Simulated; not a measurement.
## KBr with Cs replacing K — gradients around a point defect

Defect: Cs replacing K, neutral cell, 32 atoms; a supercell of KBr (CsCl type, Pm-3m) built from a Materials Project structure (computed, not necessarily an observed phase), with all atoms left at the host's positions.

Space group Fm-3m (No. 225); a = 16.1740 Å.

```
site  Wyckoff  site symmetry       x       y       z
  Cs       4a           m-3m  0.0000  0.0000  0.0000
  K2      24d           m.mm  0.0000  0.2500  0.2500
  K5       8c           -43m  0.2500  0.2500  0.2500
  K8      24e           4m.m  0.2500  0.5000  0.5000
 K12       4b           m-3m  0.5000  0.5000  0.5000
Br17      32f            .3m  0.1250  0.1250  0.1250
Br21      32f            .3m  0.3750  0.3750  0.3750
```

One atom of each set is listed; the run and its k-mesh use a cell of 32 atoms with edges of 11.44, 11.44, 11.44 Å.

Method: Kohn–Sham DFT, PBE, plane waves and PAW, scalar-relativistic, 420 eV cutoff, Γ-centred 2×2×2 k-points, Fermi–Dirac smearing 0.01 eV.

Conventions: |V_zz| ≥ |V_yy| ≥ |V_xx|, η = (V_xx − V_yy)/V_zz, C_Q = eQV_zz/h.

Moments used: Q(133Cs) = -3.430 mb; Q(79Br) = 308.7 mb; Q(39K) = 60.30 mb.

**Question.** What gradients do the nuclei at and around the defect feel?

**Answer.** The run is not spin-polarised.

```
site  atoms alike  distance (Å)  V_zz (10²¹ V/m²)     η  C_Q (MHz)
  Cs            1          0.00              0.00     –          0
Br17            8          3.50             -1.92  0.00      -14.3
  K8            6          4.04             0.054  0.00      0.078
  K2            6          5.72             0.020  0.90      0.030
Br21            8          6.71            -0.068  0.00     -0.508
  K5            2          7.00              0.00     –          0
 K12            1          8.09              0.00     –          0
```

In the pure host every site is cubic and has no gradient, so all of these come from the defect and its images; values under about 0.05 can also be numerical noise.

The impurity has 8 Br at 3.50 Å.

The defect repeats with the cell of 32 atoms, so it feels its images. K2, Br21, K5 and K12 lie about as near to a second image as to the first, so V_zz and η there (zeros too) aren't those beside a lone defect. Without spin–orbit coupling (the program notes it for Cs) the gradients can shift by some per cent, and by up to a factor of two, as the program warns. The neighbours have not yet relaxed around the defect (largest force 0.24 eV/Å), so a real crystal will differ.

Hardware: 1 thread of AMD EPYC 9B45 (Zen 5) (x86_64; 8 cores open to the job, memory cap 3.0 GiB, no GPU), a shared host with a load of 0.1 a core. Wall time 16 s, CPU time 15 s, peak memory 1.5 GiB.
